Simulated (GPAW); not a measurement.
## TiBr2 in GPAW: convergence with plane-wave cutoff (eV)

Input of the first run (plane-wave cutoff (eV) 200); the others differ in this setting and in those tied to it:

The input run.py:

```python
from ase.dft.bandgap import bandgap
from ase.io import read, write
from ase.units import GPa
from gpaw import GPAW, PW

atoms = read('TiBr2.xyz')

calc = GPAW(mode=PW(200),
            xc='PBE',
            kpts={'size': (6, 6, 3), 'gamma': True},
            occupations={'name': 'fermi-dirac', 'width': 0.05},
            nbands=25,
            convergence={'density': 1e-05, 'energy': 1e-05},
            maxiter=100,
            txt='gpaw.txt')
atoms.calc = calc
energy = atoms.get_potential_energy()
forces = atoms.get_forces()
stress = atoms.get_stress()
calc.write('gs.gpw')
write('result.traj', atoms)
print(f'Energy: {energy:.6f} eV')
print('Forces (eV/A):')
print(forces.round(4))
print('Stress (GPa):', (stress / GPa).round(3))
print('Fermi level:', round(calc.get_fermi_level(), 4), 'eV')
print(f'Gap: {bandgap(calc)[0]:.4f} eV, direct: {bandgap(calc, direct=True)[0]:.4f} eV')
```

TiBr2.xyz

```xyz
3
Lattice="3.6290000000 0.0000000000 0.0000000000 -1.8145000000 3.1428061903 0.0000000000 0.0000000000 0.0000000000 6.4920000000" Properties=species:S:1:pos:R:3 pbc="T T T"
Br     1.8145000002      1.0476020633      4.8690000000
Br    -0.0000000002      2.0952041270      1.6230000000
Ti     0.0000000000      0.0000000000      0.0000000000
```

Potentials or basis: GPAW PAW data sets (gpaw-data 1.2.1), pw.

Run with:

```sh
$ OMP_NUM_THREADS=1 python run.py
```

Hardware: 1 thread of Arm Neoverse V1, with other jobs on the host.

Problem. The values tried are 200, 250, 300, 350, 400, 500, 600, 800, 1000, loosest first. From which on does the pressure stay within 0.1 GPa of the tightest run that finished?

Solution. From 800 on.

```
plane-wave cutoff (eV)  energy less the tightest run, at zero smearing (meV/atom)  pressure (GPa)  largest force (eV/Å)  SCF cycles  CPU time (s)  peak memory (GiB)
                   200                                                     324.83           -8.49                 0.074          10           5.6               0.13
                   250                                                     161.68           -1.70                 0.063          10           6.8               0.13
                   300                                                     113.68           -2.16                 0.073          10           8.1               0.14
                   350                                                      63.73           -1.98                 0.069          10             9               0.14
                   400                                                      36.72           -1.33                 0.070          10            13               0.15
                   500                                                      22.48           -0.90                 0.073          10            14               0.16
                   600                                                      14.74           -1.01                 0.074          10            21               0.17
                   800                                                       2.29           -0.87                 0.075          10            28                0.2
                  1000                                                       0.00           -0.79                 0.075          10            38               0.24
```

Against the tightest run, the largest force stays within 0.005 eV/Å from 400 on. Not settled before the last step: the energy (to 1 meV/atom). The tightest run that finished is the yardstick and may itself not be fully converged.

Caveat, for the tightest run too: the cell's inner coordinates are idealised or old, which leaves forces on the atoms; this functional lacks dispersion, which binds the layers, so the pressure and a relaxed spacing across them are unreliable; semilocal functionals often make such compounds metallic where correlation or magnetic order opens a gap, which also shifts bond lengths.
